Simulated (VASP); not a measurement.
# CuO (Tenorite) (Cc) in VASP: a series of runs, part 2 of 2

VASP 6.6.1.

### 3 Density of states, PBE

The input, POSCAR:

```
CuO
1.0
    2.3446500000     -1.7134000000      0.0000000000
    2.3446500000      1.7134000000      0.0000000000
   -0.8605543552      0.0000000000      5.0594363927
Cu O
2 2
Direct
    0.4968000000      0.0032000000      0.5000000000
    0.0032000000      0.4968000000      0.0000000000
    0.4056000000      0.5714000000      0.7537000000
    0.5714000000      0.4056000000      0.2537000000
```

The input, INCAR.step1:

```
SYSTEM = CuO
ALGO     = Normal         ! electronic algorithm
EDIFF    = 1E-7           ! SCF threshold, eV
ENCUT    = 520            ! plane-wave cutoff, eV
GGA      = PE             ! functional
ISIF     = 2              ! what is computed and relaxed
ISMEAR   = 0              ! smearing method
LASPH    = .True.         ! aspherical terms in the spheres
LCHARG   = .True.         ! write CHGCAR
LMAXMIX  = 4              ! l up to which the mixer works
LREAL    = .False.        ! projectors in reciprocal space
LWAVE    = .False.        ! write WAVECAR
NBANDS   = 25             ! bands
NELM     = 80             ! most SCF steps
PREC     = Accurate       ! precision mode
SIGMA    = 0.02           ! smearing width, eV
```

The input, KPOINTS.step1:

```
k-points
0
Gamma
  10 10 5
  0 0 0
```

The input, INCAR.step2:

```
SYSTEM = CuO
ALGO     = Normal         ! electronic algorithm
EDIFF    = 1E-7           ! SCF threshold, eV
ENCUT    = 520            ! plane-wave cutoff, eV
GGA      = PE             ! functional
ICHARG   = 11             ! starting density
ISIF     = 2              ! what is computed and relaxed
ISMEAR   = -5             ! smearing method
LASPH    = .True.         ! aspherical terms in the spheres
LCHARG   = .False.        ! write CHGCAR
LMAXMIX  = 4              ! l up to which the mixer works
LORBIT   = 10             ! projections on sites
LREAL    = .False.        ! projectors in reciprocal space
LWAVE    = .False.        ! write WAVECAR
NBANDS   = 25             ! bands
NEDOS    = 2001           ! points of the DOS
NELM     = 80             ! most SCF steps
PREC     = Accurate       ! precision mode
SIGMA    = 0.02           ! smearing width, eV
```

The input, KPOINTS.step2:

```
k-points
0
Gamma
  15 15 8
  0 0 0
```

Potentials or basis: VASP PAW PBE potentials, release 64 (Cu, O).

Launch:

```console
cat potpaw_PBE.64/Cu/POTCAR potpaw_PBE.64/O/POTCAR > POTCAR
cp INCAR.step1 INCAR
cp KPOINTS.step1 KPOINTS
mpirun -np 1 vasp_std > vasp.out
cp INCAR.step2 INCAR
cp KPOINTS.step2 KPOINTS
mpirun -np 1 vasp_std > vasp.out
```

OUTCAR:

```text
SYSTEM = CuO
   EDIFF = 1E-7
   ENCUT = 520
   GGA = PE
   ICHARG = 11
   ISIF = 2
   ISMEAR = -5
   LASPH = .True.
   LORBIT = 10
   LREAL = .False.
   NELM = 80
   PREC = Accurate

 ion  position               nearest neighbor table
   1  0.497  0.003  0.500-   4 1.91   3 1.93   4 1.98   3 2.02
   2  0.003  0.497  0.000-   3 1.91   4 1.93   3 1.98   4 2.02
   3  0.406  0.571  0.754-   2 1.91   1 1.93   2 1.98   1 2.02
   4  0.571  0.406  0.254-   1 1.91   2 1.93   1 1.98   2 2.02

  LATTYP: Found a base centered monoclinic cell.
 ALAT       =     4.6893000000
 B/A-ratio  =     0.7307700510
 C/A-ratio  =     1.0944277397
 COS(beta)  =    -0.1676807457

  Lattice vectors:

 A1 = (   2.3446500000,  -1.7134000000,   0.0000000000)
 A2 = (   2.3446500000,   1.7134000000,   0.0000000000)
 A3 = (  -0.8605543552,   0.0000000000,   5.0594363927)

Analysis of symmetry for initial positions (statically):
=====================================================================
 Subroutine PRICEL returns:
 Original cell was already a primitive cell.

 Routine SETGRP: Setting up the symmetry group for a
[... 189 lines left out ...]
      4       0.1480      2.00000
      5       0.5072      2.00000
      6       2.2979      2.00000
[... 661 lines left out ...]
     24      21.1164      0.00000
     25      22.0286      0.00000

 [... further k-points ...]

------------------------ aborting loop because EDIFF is reached ----------------------------------------

  FORCE on cell =-STRESS in cart. coord.  units (eV):
  Direction    XX          YY          ZZ          XY          YZ          ZX
  --------------------------------------------------------------------------------------
  -------------------------------------------------------------------------------------
  Total        1.6720570      1.8349067      1.5723894      0.0000000      0.0000000     -0.4707144
  in kB       65.9011116     72.3195371     61.9728929      0.0000000      0.0000000    -18.5523589
  external PRESSURE =      66.7311805 kB  Pullay stress =       0.0000000 kB

 VOLUME and BASIS-vectors are now :
 -----------------------------------------------------------------------------
  energy-cutoff  :      520.00
  volume of cell :       40.65
      direct lattice vectors                 reciprocal lattice vectors
     2.344650000 -1.713400000  0.000000000     0.213251445 -0.291817439  0.036271720
     2.344650000  1.713400000  0.000000000     0.213251445  0.291817439  0.036271720
    -0.860554355  0.000000000  5.059436393     0.000000000  0.000000000  0.197650474

 POSITION                                       TOTAL-FORCE (eV/Angst)
 -----------------------------------------------------------------------------------
      0.74205     -0.84573      2.52972        -0.639840     -0.366873      0.253827
      1.17233      0.84573      0.00000        -0.639840      0.366873      0.253827
      1.64212      0.28408      3.81330         0.639840     -0.265983     -0.253827
      2.07240     -0.28408      1.28358         0.639840      0.265983     -0.253827
 -----------------------------------------------------------------------------------
    total drift:                               -0.001232      0.000000     -0.000898

  FREE ENERGIE OF THE ION-ELECTRON SYSTEM (eV)
  ---------------------------------------------------
  free  energy   TOTEN  =       -19.4806162803 eV

  energy  without entropy=      -19.4806162803  energy(sigma->0) =      -19.48061628

 total charge

# of ion       s       p       d       tot
------------------------------------------
    1        0.380   0.386   9.142   9.909
    2        0.380   0.386   9.142   9.909
    3        1.577   3.384   0.000   4.961
    4        1.577   3.384   0.000   4.961
--------------------------------------------------
tot          3.914   7.540  18.285  29.739
```

OUTCAR.step1:

```text
SYSTEM = CuO
   EDIFF = 1E-7
   ENCUT = 520
   GGA = PE
   ISIF = 2
   ISMEAR = 0
[... 907 lines left out ...]
      0.74205     -0.84573      2.52972        -0.649231     -0.366959      0.254499
      1.17233      0.84573      0.00000        -0.649231      0.366959      0.254499
      1.64212      0.28408      3.81330         0.649231     -0.257423     -0.254499
      2.07240     -0.28408      1.28358         0.649231      0.257423     -0.254499
 -----------------------------------------------------------------------------------
    total drift:                               -0.000134      0.000000     -0.000503

  FREE ENERGIE OF THE ION-ELECTRON SYSTEM (eV)
  ---------------------------------------------------
  free  energy   TOTEN  =       -19.4787618190 eV

  energy  without entropy=      -19.4783222157  energy(sigma->0) =      -19.47854202
```

OSZICAR.step1:

```text
N       E                     dE             d eps       ncg     rms          rms(c)
DAV:   1     0.291378668456E+03    0.29138E+03   -0.16441E+04  7538   0.216E+03
DAV:   2     0.984347135571E+01   -0.28154E+03   -0.25962E+03  7177   0.394E+02
DAV:   3    -0.244489798321E+02   -0.34292E+02   -0.32496E+02  8635   0.153E+02
DAV:   4    -0.255880532225E+02   -0.11391E+01   -0.11337E+01  8661   0.300E+01
DAV:   5    -0.256096191080E+02   -0.21566E-01   -0.21557E-01  9238   0.366E+00    0.174E+01
DAV:   6    -0.228598183968E+02    0.27498E+01   -0.35087E+01 10048   0.150E+02    0.132E+01
DAV:   7    -0.194072817545E+02    0.34525E+01   -0.97824E+00  8559   0.114E+02    0.259E+00
DAV:   8    -0.195177440679E+02   -0.11046E+00   -0.15247E+00  7458   0.841E+00    0.163E+00
DAV:   9    -0.194847510212E+02    0.32993E-01   -0.59903E-02 12324   0.683E+00    0.570E-01
DAV:  10    -0.194793767106E+02    0.53743E-02   -0.13906E-02 10781   0.224E+00    0.336E-01
DAV:  11    -0.194786864426E+02    0.69027E-03   -0.67334E-03 10716   0.815E-01    0.492E-02
DAV:  12    -0.194787212949E+02   -0.34852E-04   -0.32208E-04  9029   0.191E-01    0.307E-02
DAV:  13    -0.194787642187E+02   -0.42924E-04   -0.49357E-05 10818   0.103E-01    0.121E-02
DAV:  14    -0.194787621196E+02    0.20992E-05   -0.23906E-06 11647   0.454E-02    0.597E-03
DAV:  15    -0.194787618803E+02    0.23929E-06   -0.17323E-06 10729   0.177E-02    0.773E-04
DAV:  16    -0.194787618190E+02    0.61239E-07   -0.55636E-08  4209   0.386E-03
   1 F= -.19478762E+02 E0= -.19478542E+02  d E =-.439603E-03
```

Run time: 2.4 min. Hardware: 1 thread of Intel Xeon 6975P-C (Granite Rapids), shared host; peak memory 0.48 GiB.

What came out:

```
Valence electrons inside the program's atomic spheres : Cu 9.91; O 4.96
```

States per cell in windows of 1 eV (zero at the Fermi level; states under -8 eV left out):
```tsv
from (eV)	total	Cu1_d	Cu2_d	O3_p	O4_p	Cu1_s	Cu2_s
-8.0	0.92	0.07	0.07	0.19	0.19	0.06	0.06
-7.0	2.63	0.24	0.24	0.56	0.56	0.10	0.10
-6.0	4.62	0.76	0.76	0.95	0.95	0.04	0.04
-5.0	2.78	0.41	0.41	0.62	0.62	0.02	0.02
-4.0	1.11	0.22	0.22	0.22	0.22	0.00	0.00
-3.0	9.97	4.49	4.49	0.19	0.19	0.03	0.03
-2.0	5.94	2.28	2.28	0.42	0.42	0.06	0.06
-1.0	1.96	0.62	0.62	0.23	0.23	0.01	0.01
0.0	1.99	0.54	0.54	0.36	0.36	0.00	0.00
1.0	0.01	0.00	0.00	0.00	0.00	0.00	0.00
2.0	0.09	0.01	0.01	0.01	0.01	0.01	0.01
3.0	0.26	0.02	0.02	0.02	0.02	0.02	0.02
4.0	0.74	0.03	0.03	0.07	0.07	0.04	0.04
5.0	1.51	0.05	0.05	0.15	0.15	0.08	0.08
6.0	1.35	0.05	0.05	0.13	0.13	0.13	0.13
7.0	0.28	0.01	0.01	0.02	0.02	0.03	0.03
```

Caveat: the run has no spin polarisation; semilocal functionals often make such compounds metallic where correlation or magnetic order opens a gap, which also shifts bond lengths; tetrahedron occupations give inexact forces and stress in metals.

### 4 Electric field gradients, PBE

The input, INCAR:

```
PREC     = Accurate       # precision mode
ENCUT    = 520            # plane-wave cutoff, eV
EDIFF    = 1E-8           # SCF threshold, eV
ISMEAR   = 0              # smearing method
SIGMA    = 0.02           # smearing width, eV
LREAL    = F              # projectors in reciprocal space
LASPH    = T              # aspherical terms in the spheres
NELM     = 100            # most SCF steps
ALGO     = Normal         # electronic algorithm
ISIF     = 2              # what is computed and relaxed
LWAVE    = F              # write WAVECAR
LCHARG   = F              # write CHGCAR
GGA      = PE             # functional
LEFG     = T
```

The input, KPOINTS:

```
regular mesh
0
Gamma
  10 10 5
```

POSCAR is that of step 3.

Potentials or basis: VASP PAW PBE potentials, release 64 (Cu, O).

Launch:

```console
cat potpaw_PBE.64/Cu/POTCAR potpaw_PBE.64/O/POTCAR > POTCAR
mpirun -np 1 vasp_std > vasp.out
```

OUTCAR:

```text
PREC = Accurate
   ENCUT = 520
   EDIFF = 1E-8
   ISMEAR = 0
   LREAL = F
   LASPH = T
   NELM = 100
   ISIF = 2
   GGA = PE

 ion  position               nearest neighbor table
   1  0.497  0.003  0.500-   4 1.91   3 1.93   4 1.98   3 2.02
   2  0.003  0.497  0.000-   3 1.91   4 1.93   3 1.98   4 2.02
   3  0.406  0.571  0.754-   2 1.91   1 1.93   2 1.98   1 2.02
   4  0.571  0.406  0.254-   1 1.91   2 1.93   1 1.98   2 2.02

  LATTYP: Found a base centered monoclinic cell.
 ALAT       =     4.6893000000
 B/A-ratio  =     0.7307700510
 C/A-ratio  =     1.0944277397
 COS(beta)  =    -0.1676807457

  Lattice vectors:

 A1 = (   2.3446500000,  -1.7134000000,   0.0000000000)
 A2 = (   2.3446500000,   1.7134000000,   0.0000000000)
 A3 = (  -0.8605543552,   0.0000000000,   5.0594363927)

Analysis of symmetry for initial positions (statically):
=====================================================================
 Subroutine PRICEL returns:
[... 785 lines left out ...]
      0.74205     -0.84573      2.52972        -0.649251     -0.366958      0.254501
      1.17233      0.84573      0.00000        -0.649251      0.366958      0.254501
      1.64212      0.28408      3.81330         0.649251     -0.257166     -0.254501
      2.07240     -0.28408      1.28358         0.649251      0.257166     -0.254501
 -----------------------------------------------------------------------------------
    total drift:                               -0.000100      0.000000     -0.000528

  FREE ENERGIE OF THE ION-ELECTRON SYSTEM (eV)
  ---------------------------------------------------
  free  energy   TOTEN  =       -19.4787618384 eV

  energy  without entropy=      -19.4783222279  energy(sigma->0) =      -19.47854203

 Electric field gradients (V/A^2)
---------------------------------------------------------------------
 ion       V_xx      V_yy      V_zz      V_xy      V_xz      V_yz
---------------------------------------------------------------------
   1      -2.278   -12.322    14.600    18.454    -5.220     7.131
   2      -2.278   -12.322    14.600   -18.454    -5.220    -7.131
   3      12.936   -23.572    10.636    -4.113   -17.607    10.661
   4      12.936   -23.572    10.636     4.113   -17.607   -10.661
---------------------------------------------------------------------

 Electric field gradients after diagonalization (V/A^2)
 (convention: |V_zz| > |V_xx| > |V_yy|)
----------------------------------------------------------------------
 ion       V_xx      V_yy      V_zz     asymmetry (V_yy - V_xx)/ V_zz
----------------------------------------------------------------------
   1      16.429    11.818   -28.248       0.163
   2      16.429    11.818   -28.248       0.163
   3     -26.648    -4.733    31.381       0.698
   4     -26.648    -4.733    31.381       0.698
----------------------------------------------------------------------

           NMR quadrupolar parameters

 Cq : quadrupolar parameter    Cq=e*Q*V_zz/h
 eta: asymmetry parameters     (V_yy - V_xx)/ V_zz
 Q  : nuclear electric quadrupole moment in mb (millibarn)
----------------------------------------------------------------------
 ion       Cq(MHz)       eta       Q (mb)
----------------------------------------------------------------------
   1      -0.068       0.163       1.000
   2      -0.068       0.163       1.000
   3       0.076       0.698       1.000
   4       0.076       0.698       1.000
----------------------------------------------------------------------
```

Wall time 48 s (1 thread of Intel Xeon 6975P-C (Granite Rapids), shared host); peak memory 0.23 GiB.

What came out:

```yaml
Free_energy: -19.4788 eV
Pressure: 6.3 GPa
Largest_force: 0.788 eV/Å
Band_gap_on_the_k_mesh: none (metal or under the smearing width)
```

Forces on the atoms (eV/Å):
```
Cu  -0.649 -0.367  0.255
Cu  -0.649  0.367  0.255
O    0.649 -0.257 -0.255
O    0.649  0.257 -0.255
```

Electric field gradients, principal values (V/Å²):
```csv
atom,Vxx,Vyy,Vzz
1 Cu,11.818,16.429,-28.248
2 Cu,11.818,16.429,-28.248
3 O,-4.733,-26.648,31.381
4 O,-4.733,-26.648,31.381
```

Caveat: the run has no spin polarisation; semilocal functionals often make such compounds metallic where correlation or magnetic order opens a gap, which also shifts bond lengths.

### 5 For comparison

An earlier run on the cell as given: functional PBEsol; potentials or basis VASP PAW PBE potentials, release 64 (Cu, O); cutoff 520 eV; k mesh 10 × 10 × 5; occupations fermi-dirac, width 0.05 eV; no spin polarisation.

* Pressure: -2.0 GPa
* Largest force: 0.756 eV/Å
* Band gap on the k mesh: none (metal or under the smearing width)

### 6 Overview

```csv
task,level,smearing,k mesh for the DOS,occupations for the DOS,ladder,gap on the mesh (eV),pressure (GPa),largest force (eV/Å)
optical spectrum,PBE,gaussian 0.02 eV,-,-,-,none,6.3,0.79
density of states,PBE,gaussian 0.02 eV,15 × 15 × 8,tetrahedron,-,-,-,-
electric field gradients,PBE,gaussian 0.02 eV,-,-,-,none,6.3,0.79
single point,PBEsol,fermi-dirac 0.05 eV,-,-,free,none,-2.0,0.76
```

Alike in all rows: potentials or basis VASP PAW PBE potentials, release 64 (Cu, O); no spin polarisation; cell as given; k mesh 10 × 10 × 5; cutoff (eV) 520.

Every run on the cell as given and a fine mesh finds a metal. The pressure there spans -2.0 GPa (PBEsol) to 6.3 GPa (PBE); a positive pressure means that this level wants a larger cell, a negative one a smaller.

Caveats: the run has no spin polarisation; semilocal functionals often make such compounds metallic where correlation or magnetic order opens a gap, which also shifts bond lengths; spectra need much finer meshes, so this one isn't converged (some runs); independent-particle spectra lack excitons (some runs); the intraband (Drude) part of a metal's response may be missing (some runs); tetrahedron occupations give inexact forces and stress in metals (some runs); the PAW data sets were made with another functional, which shifts forces and pressure a little (some runs).

Absolute energies hang on the potentials; compare differences alone.
